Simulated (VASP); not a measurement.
# TiO (P-62m) in VASP: further runs

The runs below take TiO through single point, with PBE.

Program: VASP 6.6.1. These are calculated values, not measurements. Logs are shortened: lines on timing, memory, paths and dates and some standing lists are left out, and cuts for length are marked.

## 1. Starting point

Symmetry: P-62m, No. 189, hexagonal system. Conventional cell: a = 4.989 Å, b = 4.989 Å, c = 2.873 Å, α = 90.00°, β = 90.00°, γ = 120.00°. Ti (site symmetry -62m) is surrounded by 3 O at 1.97 Å. Ti (site symmetry -6) is surrounded by 6 O at 2.10 Å. Around O (site symmetry m2m) lie 5 Ti at 1.97 to 2.10 Å.

The cell comes from a database or a generator and needn't be the stable form of this composition.

## 2. Single point, PBE

Contents of INCAR:

```
ADDGRID = F
ALGO = Normal
EDIFF = 1E-6
ENCUT = 450
GGA = PE
ISIF = 2
ISMEAR = 0
LASPH = T
LCHARG = F
LREAL = F
LWAVE = F
NELM = 100
PREC = Accurate
SIGMA = 0.05
```

Contents of KPOINTS:

```
k-points
0
Gamma
  2 2 3
```

Contents of POSCAR:

```
TiO
1.0
    4.9890877720      0.0000000000      0.0000000000
   -2.4945438860      4.3206767523      0.0000000000
    0.0000000000      0.0000000000      2.8733134400
Ti O
3 3
Direct
    0.0000000000      0.0000000000      0.0000000000
    0.3333333333      0.6666666667      0.5000000000
    0.6666666667      0.3333333333      0.5000000000
    0.0000000000      0.3944407600      0.0000000000
    0.3944407600      0.0000000000      0.0000000000
    0.6055592400      0.6055592400      0.0000000000
```

Potentials or basis: VASP PAW PBE potentials, release 64 (Ti_sv, O).

Command:

```sh
> cat potpaw_PBE.64/Ti_sv/POTCAR potpaw_PBE.64/O/POTCAR > POTCAR
> mpirun -np 1 vasp_std > vasp.out
```

OUTCAR:

```text
EDIFF = 1E-6
   ENCUT = 450
   GGA = PE
   ISIF = 2
   ISMEAR = 0
   LASPH = T
   LREAL = F
   NELM = 100
   PREC = Accurate

 Found      4 irreducible k-points:

 Following reciprocal coordinates:
            Coordinates               Weight
  0.000000  0.000000  0.000000      1.000000
  0.500000  0.000000  0.000000      3.000000
  0.000000  0.000000  0.333333      2.000000
  0.500000  0.000000  0.333333      6.000000
   k-points           NKPTS =      4   k-points in BZ     NKDIM =      4   number of bands    NBANDS=     32
   number of dos      NEDOS =    301   number of ions     NIONS =      6
   total plane-waves  NPLWV =  25920
   dimension x,y,z NGX =    36 NGY =   36 NGZ =   20
   dimension x,y,z NGXF=    72 NGYF=   72 NGZF=   40
   ions per type =               3   3
   NGX,Y,Z   is equivalent  to a cutoff of  12.00, 12.00, 11.57 a.u.
   NGXF,Y,Z  is equivalent  to a cutoff of  23.99, 23.99, 23.14 a.u.
 SYSTEM =  unknown system
   PREC   = accura    normal or accurate (medium, high low for compatibility)
   ISTART =      0    job   : 0-new  1-cont  2-samecut
   ICHARG =      2    charge: 1-file 2-atom 10-const
   ISPIN  =      1    spin polarized calculation?
   LNONCOLLINEAR =      F non collinear calculations
   LSORBIT =      F    spin-orbit coupling
   LASPH  =      T    aspherical Exc in radial PAW
   ENCUT  =  450.0 eV  33.07 Ry    5.75 a.u.   8.63  8.63  4.97*2*pi/ulx,y,z
   NELM   =    100;   NELMIN=  2; NELMDL= -5     # of ELM steps
   EDIFF  = 0.1E-05   stopping-criterion for ELM
   LREAL  =      F    real-space projection
   EDIFFG = 0.1E-04   stopping-criterion for IOM
   NSW    =      0    number of steps for IOM
   IBRION =     -1    ionic relax: 0-MD 1-quasi-New 2-CG
   NFREE  =      0    steps in history (QN), initial steepest desc. (CG)
   ISIF   =      2    stress and relaxation
   ISYM   =      2    0-nonsym 1-usesym 2-fastsym
   POTIM  = 0.5000    time-step for ionic-motion
   TEBEG  =    0.0;   TEEND  =   0.0 temperature during run
   PSTRESS=    0.0 pullay stress
   NELECT =      54.0000    total number of electrons
   NUPDOWN=      -1.0000    fix difference up-down
   EMIN   =  10.00;   EMAX   =-10.00  energy-range for DOS
   EFERMI =   0.00;   METHOD = LEGACY
   ISMEAR =     0;   SIGMA  =   0.05  broadening in eV -4-tet -1-fermi 0-gaus
   EFERMI_NEDOS =   21; number of points for ismear=-14 and -15
   IALGO  =     38    algorithm
   IMIX   =      4    mixing-type and parameters
     AMIX     =   0.40;   BMIX     =  1.00
     AMIX_MAG =   1.60;   BMIX_MAG =  1.00
  volume/ion in A,a.u.               =      10.32        69.66
  Fermi-wavevector in a.u.,A,eV,Ry     =   1.563942  2.955423 33.278709  2.445916
  Thomas-Fermi vector in A             =   2.666639
   LORBIT       =      0    0 simple, 1 ext, 2 COOP (PROOUT), +10 PAW based schemes
   GGA     = PE    functional components
   LHFCALC =     F    Hartree Fock is set to
   AEXX    =    0.0000 exact exchange contribution
   IVDW    =     0    specifies the selected vdW correction
   LEPSILON=     F    determine dielectric tensor
   LRPA    =     F    only Hartree local field effects (RPA)
 non-spin polarized calculation
 Gauss-broadening in eV      SIGMA  =   0.05
  energy-cutoff  :      450.00
  volume of cell :       61.94
 maximum number of plane-waves:      1360
 NGX is ok and might be reduce to    36
   NGX = 17   NGY = 17   NGZ =  9

 number of electron      54.0000021 magnetization

 Free energy of the ion-electron system (eV)
  ---------------------------------------------------
  ext. energy  EPLUGINS =         0.00000000
  ---------------------------------------------------
  free energy    TOTEN  =       -53.65890462 eV

  energy without entropy =      -53.65420303  energy(sigma->0) =      -53.65655382

 E-fermi :  10.3055     XC(G=0): -12.4668

 val. band max:       10.3055288024   @ k =   0.0000   0.0000   0.3333
 cond. band min:      11.0081581066   @ k =   0.0000   0.0000   0.0000
 fundamental gap:      0.7026293042
 Fermi energy:        10.3055288028

 k-point     1 :       0.0000    0.0000    0.0000
  band No.  band energies     occupation
      1     -47.6250      2.00000
      2     -47.5462      2.00000
      3     -47.0809      2.00000
      4     -24.0771      2.00000
      5     -24.0771      2.00000
      6     -23.7909      2.00000
[... 24 lines left out ...]
     31      11.4729      0.00000
     32      11.4730      0.00000

 k-point     2 :       0.5000    0.0000    0.0000
  band No.  band energies     occupation
      1     -47.5979      2.00000
      2     -47.5722      2.00000
      3     -47.0825      2.00000
      4     -24.1457      2.00000
      5     -23.9826      2.00000
      6     -23.8414      2.00000
[... 24 lines left out ...]
     31      12.0297      0.00000
     32      12.0539      0.00000

 k-point     3 :       0.0000    0.0000    0.3333
  band No.  band energies     occupation
      1     -47.5810      2.00000
      2     -47.5071      2.00000
      3     -47.0486      2.00000
      4     -24.2430      2.00000
      5     -24.0525      2.00000
      6     -23.9711      2.00000
[... 24 lines left out ...]
     31      11.8678      0.00000
     32      12.1259      0.00000

 k-point     4 :       0.5000    0.0000    0.3333
  band No.  band energies     occupation
      1     -47.5561      2.00000
      2     -47.5317      2.00000
      3     -47.0489      2.00000
      4     -24.2119      2.00000
      5     -24.1209      2.00000
      6     -24.0082      2.00000
[... 24 lines left out ...]
     31      12.0826      0.00000
     32      12.1913      0.00000

------------------------ aborting loop because EDIFF is reached ----------------------------------------

  FORCE on cell =-STRESS in cart. coord.  units (eV):
  Direction    XX          YY          ZZ          XY          YZ          ZX
  --------------------------------------------------------------------------------------
  -------------------------------------------------------------------------------------
  Total        1.5599923      1.5599923     -0.1739653      0.0000000     -0.0000000      0.0000000
  in kB       40.3531200     40.3531200     -4.5000495      0.0000000     -0.0000000      0.0000000
  external PRESSURE =      25.4020635 kB  Pullay stress =       0.0000000 kB

 VOLUME and BASIS-vectors are now :
 -----------------------------------------------------------------------------
  energy-cutoff  :      450.00
  volume of cell :       61.94
      direct lattice vectors                 reciprocal lattice vectors
     4.989087772  0.000000000  0.000000000     0.200437444  0.115722612  0.000000000
    -2.494543886  4.320676752  0.000000000     0.000000000  0.231445224  0.000000000
     0.000000000  0.000000000  2.873313440     0.000000000  0.000000000  0.348030252

 POSITION                                       TOTAL-FORCE (eV/Angst)
 -----------------------------------------------------------------------------------
      0.00000      0.00000      0.00000        -0.000000      0.000000     -0.000000
     -0.00000      2.88045      1.43666        -0.000000      0.000000     -0.000000
      2.49454      1.44023      1.43666        -0.000000      0.000000     -0.000000
     -0.98395      1.70425      0.00000        -0.085980      0.148922      0.000000
      1.96790      0.00000      0.00000         0.171961      0.000000      0.000000
      1.51059      2.61643      0.00000        -0.085980     -0.148922     -0.000000
 -----------------------------------------------------------------------------------
    total drift:                                0.000004      0.000006     -0.000002

  FREE ENERGIE OF THE ION-ELECTRON SYSTEM (eV)
  ---------------------------------------------------
  free  energy   TOTEN  =       -53.6589046150 eV

  energy  without entropy=      -53.6542030349  energy(sigma->0) =      -53.65655382
```

OSZICAR:

```text
N       E                     dE             d eps       ncg     rms          rms(c)
DAV:   1     0.726897573072E+03    0.72690E+03   -0.25106E+04   256   0.193E+03
DAV:   2     0.545152683506E+02   -0.67238E+03   -0.66245E+03   272   0.581E+02
DAV:   3    -0.563844998409E+02   -0.11090E+03   -0.11013E+03   400   0.214E+02
DAV:   4    -0.644093063993E+02   -0.80248E+01   -0.80053E+01   368   0.522E+01
DAV:   5    -0.647582280284E+02   -0.34892E+00   -0.34888E+00   352   0.959E+00    0.273E+01
DAV:   6    -0.539601740307E+02    0.10798E+02   -0.90624E+01   408   0.782E+01    0.104E+01
DAV:   7    -0.544723399341E+02   -0.51217E+00   -0.25118E+01   392   0.279E+01    0.968E+00
DAV:   8    -0.536635261513E+02    0.80881E+00   -0.93941E+00   368   0.141E+01    0.521E+00
DAV:   9    -0.536676239732E+02   -0.40978E-02   -0.53803E-01   288   0.498E+00    0.939E-01
DAV:  10    -0.536562977810E+02    0.11326E-01   -0.12369E-01   376   0.195E+00    0.561E-01
DAV:  11    -0.536589274971E+02   -0.26297E-02   -0.80958E-03   344   0.735E-01    0.157E-01
DAV:  12    -0.536589083533E+02    0.19144E-04   -0.14006E-03   384   0.239E-01    0.381E-02
DAV:  13    -0.536589087115E+02   -0.35823E-06   -0.10054E-04   344   0.905E-02    0.131E-02
DAV:  14    -0.536589042613E+02    0.44502E-05   -0.11741E-05   336   0.221E-02    0.563E-03
DAV:  15    -0.536589046150E+02   -0.35375E-06   -0.13755E-06   240   0.106E-02
   1 F= -.53658905E+02 E0= -.53656554E+02  d E =-.470158E-02
```

Wall time 7.4 s (1 thread of Intel Xeon Platinum 8488C (Sapphire Rapids), shared host); peak memory 0.15 GiB.

The run converged, but some of its settings lie outside the range that counts as converged, so its numbers aren't taken as properties of the crystal.

Results:

| Quantity | Value |
| --- | --- |
| Free energy | -53.6589 eV |
| Largest force | 0.172 eV/Å |
| Band gap on the k mesh | none (metal or under the smearing width) |

Caveat: the k mesh is coarse (spacing up to 0.73 Å⁻¹), so the values aren't converged; the cutoff is under 1.25 times the usual one of these potentials, so pressure, stress and relaxed cells hold a basis-set (Pulay) error; semilocal functionals often make such compounds metallic where correlation or magnetic order opens a gap, which also shifts bond lengths.

## 3. Single point, PBE

INCAR is that of step 2.

KPOINTS is that of step 2.

Contents of POSCAR:

```
TiO
1.0
    4.9890877720      0.0000000000      0.0000000000
   -2.4945438860      4.3206767523      0.0000000000
    0.0000000000      0.0000000000      2.8733134400
Ti O
3 3
Direct
    0.0160160000      0.0072290000     -0.0050380000
    0.3235960000      0.6568090000      0.4991360000
    0.6571210000      0.3260330000      0.4740560000
   -0.0081450000      0.3758410000      0.0271620000
    0.3870990000     -0.0125600000      0.0093680000
    0.6028860000      0.6045570000      0.0196310000
```

Potentials or basis: VASP PAW PBE potentials, release 64 (Ti_sv, O).

Command:

```sh
> cat potpaw_PBE.64/Ti_sv/POTCAR potpaw_PBE.64/O/POTCAR > POTCAR
> mpirun -np 1 vasp_std > vasp.out
```

It took 12 s on 1 thread of Intel Xeon Platinum 8488C (Sapphire Rapids), shared host; peak memory 0.16 GiB.

These settings aren't checked as converged: the numbers below hold their error.

What came out:

| Property | Result |
| --- | --- |
| Free energy | -53.3579 eV |
| Largest force | 2.014 eV/Å |
| Band gap on the k mesh | none (metal or under the smearing width) |

Caveat: the k mesh is coarse (spacing up to 0.73 Å⁻¹), so the values aren't converged; the cutoff is under 1.25 times the usual one of these potentials, so pressure, stress and relaxed cells hold a basis-set (Pulay) error; semilocal functionals often make such compounds metallic where correlation or magnetic order opens a gap, which also shifts bond lengths.

## 4. Single point, PBE

INCAR: that of step 3 with these lines changed.

```diff
@@ -3,3 +3,3 @@
 EDIFF = 1E-6
-ENCUT = 450
+ENCUT = 700
 GGA = PE
```

Contents of KPOINTS:

```
k-points
0
Gamma
  2 2 2
```

Contents of POSCAR:

```
TiO
1.0
    4.9890877720      0.0000000000      0.0000000000
   -2.4945438860      4.3206767523      0.0000000000
    0.0000000000      0.0000000000      2.8733134400
Ti O
3 3
Direct
    0.0000000000      0.0000000000      0.0000000000
    0.3333333333      0.6666666667      0.5000000000
    0.6666666667      0.3333333333      0.5000000000
    0.0000000000      0.3944407600      0.0000000000
    0.3944407600      0.0000000000      0.0000000000
    0.6055592400      0.6055592400      0.0000000000
```

Command:

```sh
> cat potpaw_PBE.64/Ti_sv/POTCAR potpaw_PBE.64/O/POTCAR > POTCAR
> mpirun -np 1 vasp_std > vasp.out
```

Wall time 15 s (1 thread of Intel Xeon Platinum 8488C (Sapphire Rapids), shared host); peak memory 0.23 GiB.

The run converged, but some of its settings lie outside the range that counts as converged, so its numbers aren't taken as properties of the crystal.

What came out:

* Free energy: -54.4111 eV
* Pressure: 0.8 GPa
* Largest force: 0.304 eV/Å
* Band gap on the k mesh: none (metal or under the smearing width)

Caveat: the k mesh is coarse (spacing up to 1.09 Å⁻¹), so the values aren't converged; semilocal functionals often make such compounds metallic where correlation or magnetic order opens a gap, which also shifts bond lengths.

## 5. For comparison

An earlier run on the cell as given: functional PBE; potentials or basis VASP PAW PBE potentials, release 64 (Ti_sv, O); cutoff 520 eV; k mesh 6 × 6 × 9; occupations fermi-dirac, width 0.05 eV; no spin polarisation.

* Pressure: 3.2 GPa
* Band gap on the k mesh: none (metal or under the smearing width)
